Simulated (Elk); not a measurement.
# HfB2 (P6/mmm) in Elk: notebook, part 3 of 5

Elk 11.2.3 (patched build). The steps go on from the part before.

## (4) Bands dos, PBE

Input file elk.in:

```
tasks
  0
  21
  10

xctype
  20

rgkmax
  8.0

gmaxvr
  14.0

lmaxapw
  10

lmaxo
  10

nrmtscf
  1.5

nempty
  8

epspot
  1e-06

epsengy
  1e-05

maxscl
  120

stype
  3

swidth
  0.001837466

wplot
  200 100 1
  -0.6 0.5

plot1d
  8 80
  0.0 0.0 0.0
  0.5 0.0 0.0
  0.3333333333 0.3333333333 0.0
  0.0 0.0 0.0
  0.0 0.0 0.5
  0.5 0.0 0.5
  0.3333333333 0.3333333333 0.5
  0.0 0.0 0.5

sppath
  './'

avec
  5.93374003132 0.00000000000 0.00000000000
  -2.96687001566 5.13876960661 0.00000000000
  0.00000000000 0.00000000000 6.57624691370

atoms
  2
  'Hf.in'
  1
  0.0000000000 0.0000000000 0.0000000000   0.000 0.000 0.000
  'B.in'
  2
  0.6666666667 0.3333333333 0.5000000000   0.000 0.000 0.000
  0.3333333333 0.6666666667 0.5000000000   0.000 0.000 0.000

ngridk
  8 8 6
```

Input file Hf.in:

```
 'Hf'                                       : spsymb
 'hafnium'                                  : spname
  -72.0000                                  : spzn
   325367.3659                              : spmass
  0.235702E-06    2.4300    52.7922    700    : rminsp, rmt, rmaxsp, nrmt
  21                                        : nstsp
   1   0   1   2.00000  T                   : nsp, lsp, ksp, occsp, spcore
   2   0   1   2.00000  T
   2   1   1   2.00000  T
   2   1   2   4.00000  T
   3   0   1   2.00000  T
   3   1   1   2.00000  T
   3   1   2   4.00000  T
   3   2   2   4.00000  T
   3   2   3   6.00000  T
   4   0   1   2.00000  T
   4   1   1   2.00000  T
   4   1   2   4.00000  T
   4   2   2   4.00000  T
   4   2   3   6.00000  T
   4   3   3   6.00000  F
   4   3   4   8.00000  F
   5   0   1   2.00000  F
   5   1   1   2.00000  F
   5   1   2   4.00000  F
   5   2   2   2.00000  F
   6   0   1   2.00000  F
   1                                        : apword
    0.1500   0  F                           : apwe0, apwdm, apwve
   0                                        : nlx
   7                                        : nlorb
   0   2                                    : lorbl, lorbord
    0.1500   0  F                           : lorbe0, lorbdm, lorbve
    0.1500   1  F
   1   2                                    : lorbl, lorbord
    0.1500   0  F                           : lorbe0, lorbdm, lorbve
    0.1500   1  F
   2   2                                    : lorbl, lorbord
    0.1500   0  F                           : lorbe0, lorbdm, lorbve
    0.1500   1  F
   3   2                                    : lorbl, lorbord
    0.1500   0  F                           : lorbe0, lorbdm, lorbve
    0.1500   1  F
   3   2                                    : lorbl, lorbord
    0.1500   0  F                           : lorbe0, lorbdm, lorbve
   -0.5852   0  T
   0   2                                    : lorbl, lorbord
    0.1500   0  F                           : lorbe0, lorbdm, lorbve
   -2.4529   0  T
   1   2                                    : lorbl, lorbord
    0.1500   0  F                           : lorbe0, lorbdm, lorbve
   -1.2221   0  T
```

Input file B.in:

```
 'B'                                        : spsymb
 'boron'                                    : spname
  -5.00000                                  : spzn
   19707.24742                              : spmass
  0.894427E-06    1.5600    45.4840    300    : rminsp, rmt, rmaxsp, nrmt
   3                                        : nstsp
   1   0   1   2.00000  T                   : nsp, lsp, ksp, occsp, spcore
   2   0   1   2.00000  F
   2   1   1   1.00000  F
   1                                        : apword
    0.1500   0  F                           : apwe0, apwdm, apwve
   0                                        : nlx
   2                                        : nlorb
   0   2                                    : lorbl, lorbord
    0.1500   0  F                           : lorbe0, lorbdm, lorbve
    0.1500   1  F
   1   2                                    : lorbl, lorbord
    0.1500   0  F                           : lorbe0, lorbdm, lorbve
    0.1500   1  F
```

Potentials or basis: APW+lo.

Launch:

```bash
$ OMP_NUM_THREADS=4 elk
```

INFO.OUT:

```text
┌─────────────────────────┐
│ Elk code version 11.2.3 │
└─────────────────────────┘

All units are atomic (Hartree, Bohr, etc.)

┌─────────────────────────────────────────────────┐
│ Ground-state run starting from atomic densities │
└─────────────────────────────────────────────────┘

Lattice vectors :
   5.933740031       0.000000000       0.000000000
  -2.966870016       5.138769607       0.000000000
   0.000000000       0.000000000       6.576246914

Reciprocal lattice vectors :
   1.058891235      0.6113511393      -0.000000000
   0.000000000       1.222702279       0.000000000
   0.000000000      -0.000000000      0.9554363438

Unit cell volume      :    200.5237293
Brillouin zone volume :    1.237011771

Muffin-tin inner radius fraction :   0.1000000000E-01

Nuclei treated as point charges

Species : 1 (Hf)
 parameters loaded from : Hf.in
 name : hafnium
 nuclear charge    :   -72.00000000
 electronic charge :    72.00000000
 atomic mass :    325367.3659
 muffin-tin radius :    2.430000000
 number of radial points in muffin-tin :   1049
 inner part over the whole radius :   0.9928071138E-02
 number on inner part of muffin-tin    :    757
 approximate nuclear radius :   0.1000320365E-03
 number of mesh points to nuclear radius :    410
 atomic positions (lattice), magnetic fields (Cartesian) :
  1 :   0.00000000  0.00000000  0.00000000    0.00000000  0.00000000  0.00000000
[... 187 lines left out ...]
 Coulomb potential           :     -25765.540287984
 nuclear-nuclear             :     -1360.0873012789
 electron-nuclear            :     -35072.506748144
 Madelung                    :     -18885.254370816
 xc potential                :     -416.05333455230
 exchange                    :     -313.46943010952
 correlation                 :     -4.7217703479829
 electron entropic           :    -0.81874328511076E-04
 total energy                :     -15147.645859515
[... 9 lines left out ...]
Charges :
 core                        :    50.00000000
 valence                     :    32.00000000
 interstitial                :    5.336253813
 muffin-tins (core leakage)
  species : 1 (Hf)
   atom 1                    :    69.70917452     (  0.4703888273E-05)
  species : 2 (B)
   atom 1                    :    3.477285833     (  0.3602461893E-03)
   atom 2                    :    3.477285833     (  0.3602461893E-03)
 total in muffin-tins        :    76.66374619
 total calculated charge     :    81.99927400
 total charge                :    82.00000000
 error                       :   0.7259975678E-03

RMS change in Kohn-Sham potential (target) :   0.4899808042E-07 (  0.1000000000E-05)
Absolute change in total energy (target)   :   0.5320966011E-05 (  0.1000000000E-04)

Convergence targets achieved

┌──────────────────┐
│ Loop number : 18 │
└──────────────────┘

Energies :
 Fermi                       :     0.50428341468967
 sum of occupied eigenvalues :     -9243.0236847907
 electron kinetic            :      16938.569938649
 core electron kinetic       :      16393.286596855
 Coulomb                     :     -31768.024516016
 Coulomb potential           :     -25765.540288519
 nuclear-nuclear             :     -1360.0873012789
 electron-nuclear            :     -35072.506749982
 Madelung                    :     -18885.254371756
 xc potential                :     -416.05333492084
 exchange                    :     -313.46943013396
 correlation                 :     -4.7217703476790
 electron entropic           :    -0.81874327301332E-04
 total energy                :     -15147.645859723
[... 9 lines left out ...]
Charges :
 core                        :    50.00000000
 valence                     :    32.00000000
 interstitial                :    5.336253818
 muffin-tins (core leakage)
  species : 1 (Hf)
   atom 1                    :    69.70917451     (  0.4703887903E-05)
  species : 2 (B)
   atom 1                    :    3.477285834     (  0.3602461881E-03)
   atom 2                    :    3.477285834     (  0.3602461881E-03)
 total in muffin-tins        :    76.66374618
 total calculated charge     :    81.99927400
 total charge                :    82.00000000
 error                       :   0.7259975648E-03

┌──────────────────────────────┐
│ Self-consistent loop stopped │
└──────────────────────────────┘

Warning : core states of species 2 leak from the muffin-tin :   0.3602461881E-03

Wrote STATE.OUT
```

BANDLINES.OUT:

```text
0.000000000      -4.177754196
   0.000000000       3.420936171

  0.6113511393      -4.177754196
  0.6113511393       3.420936171

  0.9643148841      -4.177754196
  0.9643148841       3.420936171

   1.670242374      -4.177754196
   1.670242374       3.420936171

   2.147960546      -4.177754196
   2.147960546       3.420936171

   2.759311685      -4.177754196
   2.759311685       3.420936171

   3.112275430      -4.177754196
   3.112275430       3.420936171

   3.818202919      -4.177754196
   3.818202919       3.420936171
```

It took 48 s on 4 threads of Arm Neoverse N1, shared host; peak memory 0.28 GiB.

Results:

```yaml
Free_energy: -412188.4422 eV
Band_gap_along_the_path: none (metal or under the smearing width)
Density_of_states_at_the_Fermi_level: 0.26 states/eV per cell
```

Levels at the corners of the path, in eV from the Fermi level:
| point | band 14 | band 15 | band 16 | band 17 | band 18 | band 19 |
| --- | --- | --- | --- | --- | --- | --- |
| Γ | -3.09 | -3.09 | -2.92 | 3.87 | 3.87 | 4.49 |
| M | -4.32 | -3.58 | -3.06 | 1.98 | 2.56 | 5.43 |
| K | -7.93 | -2.77 | -2.77 | 1.57 | 1.57 | 3.29 |
| Γ | -3.09 | -3.09 | -2.92 | 3.87 | 3.87 | 4.49 |
| A | -1.33 | -1.33 | 0.13 | 0.13 | 0.81 | 0.81 |
| L | -5.16 | -4.90 | -2.86 | 3.88 | 4.00 | 6.13 |
| H | -5.69 | -3.35 | -3.35 | 4.31 | 5.28 | 6.81 |
| A | -1.33 | -1.33 | 0.13 | 0.13 | 0.81 | 0.81 |

States per cell in windows of 1 eV (zero at the Fermi level; states under -8 eV left out):
| from (eV) | total | Hf1_d | B2_p | B3_p | B2_s | B3_s | Hf1_s |
| --- | --- | --- | --- | --- | --- | --- | --- |
| -8.0 | 0.68 | 0.05 | 0.06 | 0.06 | 0.05 | 0.05 | 0.02 |
| -7.0 | 0.74 | 0.06 | 0.08 | 0.08 | 0.03 | 0.03 | 0.03 |
| -6.0 | 0.97 | 0.10 | 0.14 | 0.14 | 0.02 | 0.02 | 0.03 |
| -5.0 | 1.53 | 0.21 | 0.21 | 0.21 | 0.02 | 0.02 | 0.03 |
| -4.0 | 1.73 | 0.29 | 0.24 | 0.24 | 0.00 | 0.00 | 0.01 |
| -3.0 | 0.99 | 0.30 | 0.08 | 0.08 | 0.00 | 0.00 | 0.00 |
| -2.0 | 0.67 | 0.26 | 0.04 | 0.04 | 0.00 | 0.00 | 0.00 |
| -1.0 | 0.12 | 0.06 | 0.01 | 0.01 | 0.00 | 0.00 | 0.00 |
| 0.0 | 0.36 | 0.14 | 0.03 | 0.03 | 0.00 | 0.00 | 0.00 |
| 1.0 | 1.14 | 0.43 | 0.08 | 0.08 | 0.01 | 0.01 | 0.01 |
| 2.0 | 1.20 | 0.58 | 0.06 | 0.06 | 0.01 | 0.01 | 0.01 |
| 3.0 | 1.19 | 0.60 | 0.06 | 0.06 | 0.02 | 0.02 | 0.01 |
| 4.0 | 1.85 | 0.93 | 0.08 | 0.08 | 0.04 | 0.04 | 0.04 |
| 5.0 | 1.54 | 0.78 | 0.08 | 0.08 | 0.04 | 0.04 | 0.04 |
| 6.0 | 1.70 | 0.63 | 0.13 | 0.13 | 0.07 | 0.07 | 0.06 |
| 7.0 | 1.64 | 0.56 | 0.14 | 0.14 | 0.07 | 0.07 | 0.07 |

Caveat: this basis is too plain for energies of distortion; spin-orbit coupling is left out, which moves the levels of the heavy elements; some core charge leaks from the spheres.

(Part 3 of 5 ends here.)
